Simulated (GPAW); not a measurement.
Fe:

```xyz
1
Lattice="-1.4430 1.4430 1.4430 1.4430 -1.4430 1.4430 1.4430 1.4430 -1.4430" Properties=species:S:1:pos:R:3 pbc="T T T"
Fe    0.0000    0.0000    0.0000
```

Base run:

| Property | Result |
| --- | --- |
| Program | GPAW 26.7.0 |
| Functional | r2SCAN |
| Potentials or basis | GPAW PAW data sets (gpaw-data 1.2.1) |
| Cutoff | 500 eV |
| Basis | pw |
| k mesh | 10 × 10 × 10 |
| Occupations | fermi-dirac, width 0.05 eV |
| Spin | collinear spin, ferromagnetic start |
| Starting moments | [4.0] μB |

Its results: band gap on the k mesh none (metal or under the smearing width); pressure -2.0 GPa; net moment 2.72 μB per cell; site moments Fe +2.85 μB.

Question: The run is repeated on the same cell with these changes: functional from r2SCAN to LDA; potentials or basis from GPAW PAW data sets (gpaw-data 1.2.1) to PAW data sets generated in the run's folder for this functional; cutoff from 500 eV to 450 eV. What comes out?

Answer: Band gap on the k mesh none (metal or under the smearing width); pressure -29.9 GPa; net moment 2.14 μB per cell; site moments Fe +2.16 μB.

Caveats: the cutoff is short for stress and forces, so pressures can be off by a GPa or more; the PAW data sets were made with another functional, which shifts forces and pressure a little (some runs); the pressure on the cell as given is tens of GPa (some runs).

Wall time of the runs: LDA single point, 7.3 s on one thread of Intel Xeon 6975P-C (Granite Rapids); r2SCAN single point, 27 s on one thread of Arm Neoverse V2. The times give a sense of scale, and aren't a controlled comparison. The hosts were shared with other jobs.
